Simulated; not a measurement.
# CuCl under changes of volume

One of the cells (21.250 Å³/atom); the others are scaled copies at fixed shape and fractional positions:

```xyz
4
Lattice="3.9100 0.0000 0.0000 -1.9550 3.3862 0.0000 0.0000 0.0000 6.4200" Properties=species:S:1:pos:R:3 pbc="T T T"
Cu    1.9550    1.1287    3.2100
Cu    0.0000    2.2574    0.0000
Cl    1.9550    1.1287    5.6817
Cl    0.0000    2.2574    2.4717
```

| Item | Value |
| --- | --- |
| Program | unnamed code |
| Functional | PBE |
| Potentials or basis | built-in PAW |
| Cutoff | 420 eV (not typed: the program's choice for these potentials) |
| k mesh | 8 × 8 × 4 |
| Occupations | fermi-dirac, width 0.05 eV |
| Spin | no spin polarisation |

| volume (Å³/atom) | energy over the lowest point (meV/atom) | pressure (GPa) | gap on the mesh (eV) | largest force (eV/Å) |
| --- | --- | --- | --- | --- |
| 19.975 | 0.00 | 0.1 | 0.54 | 0.099 |
| 20.400 | 0.93 | -0.8 | 0.51 | 0.079 |
| 20.825 | 4.28 | -1.7 | 0.47 | 0.061 |
| 21.250 | 9.77 | -2.4 | 0.44 | 0.044 |
| 21.675 | ? | ? | ? | ? |
| 22.100 | 26.13 | -3.7 | 0.39 | 0.014 |
| 22.525 | 36.57 | -4.2 | 0.36 | 0.002 |

What does the run at 21.675 Å³/atom give?

Energy over the lowest point 17.13 meV/atom; pressure -3.1 GPa; gap on the mesh 0.41 eV; largest force 0.029 eV/Å.

Worked out: A Birch-Murnaghan fit of order 3 (a polynomial in V^(-2/3)) to the other rows has its minimum at 20.04 Å³/atom with B0 = V·E''(V) = 48 GPa and B' = 5.1 at fixed shape and positions, which overstates the stiffness. It gives 17.13 meV/atom at 21.675 Å³/atom, against the run's 17.13, and -dE/dV = -3.1 GPa, against -3.1. A straight line through the other rows of the gap, of slope -1.49 eV per unit of ln V (its deformation potential), gives 0.42 eV, against the run's 0.41.

Energies are extrapolated to zero smearing.

Time and hardware: 7 timed runs behind this (PBE single point; inputs of 4 atoms) took 4.7 to 9.7 s of wall time each (median 5.6 s), on 2 threads of Intel Xeon at 2.7 GHz. Launch command: `dft run input.yaml --threads 2 --pin off --max-ram 5120MiB --backend cpu --events-out ev --progress --plain --runs-dir out`. The hosts were shared with other jobs. The program was a development build.
